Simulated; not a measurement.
Relax this structure to zero stress and force, keeping its symmetry:

```yaml
crystal:
  lattice:
    - [3.62600, 0.00000, 0.00000]
    - [0.00000, 3.62600, 0.00000]
    - [0.00000, 0.00000, 8.01900]
  atoms:
    - { symbol: Zr, position: [0.00000, 0.50000, 0.27600] }
    - { symbol: Zr, position: [0.50000, 0.00000, 0.72400] }
    - { symbol: Ge, position: [0.00000, 0.00000, 0.00000] }
    - { symbol: Ge, position: [0.50000, 0.50000, 0.00000] }
    - { symbol: S, position: [0.00000, 0.50000, 0.62200] }
    - { symbol: S, position: [0.50000, 0.00000, 0.37800] }
```

The calculation used an electronic-structure code, DFT PBE, scalar-relativistic, plane waves, PAW.

Settings: cutoff 420 eV, Γ-centred mesh 10×10×6 on the computed 6-atom cell, Gaussian smearing of 0.10 eV; no spin polarisation.

Problem. What does it relax to?

Solution. The volume increases by 0.38 Å³/atom to 17.95 Å³/atom, and the energy falls by 3.3 meV/atom. Final structure:
```cif
data_structure
_symmetry_space_group_name_H-M 'P 1'
_symmetry_Int_Tables_number 1
_cell_length_a 3.6482
_cell_length_b 3.6482
_cell_length_c 8.0945
_cell_angle_alpha 90.000
_cell_angle_beta 90.000
_cell_angle_gamma 90.000
_cell_volume 107.73
loop_
_atom_site_label
_atom_site_type_symbol
_atom_site_fract_x
_atom_site_fract_y
_atom_site_fract_z
_atom_site_occupancy
Zr1 Zr 0.00000 0.50000 0.27611 1
Zr2 Zr 0.50000 0.00000 0.72389 1
Ge1 Ge 0.00000 0.00000 0.00000 1
Ge2 Ge 0.50000 0.50000 0.00000 1
S1 S 0.00000 0.50000 0.62087 1
S2 S 0.50000 0.00000 0.37913 1
```

Time and hardware: a run of the PBE cell relaxation behind this (6 atoms in its input) needed 40 s (wall time) on 4 threads of Intel Xeon Platinum 8259CL (Skylake/Cascade Lake), with a peak memory of 0.79 GiB. Launch command: `dft run input.yaml --threads 4 --pin off --max-ram 9216MiB --backend cpu --events-out ev --progress --plain --runs-dir out`. The host was shared, and the program was a development build.
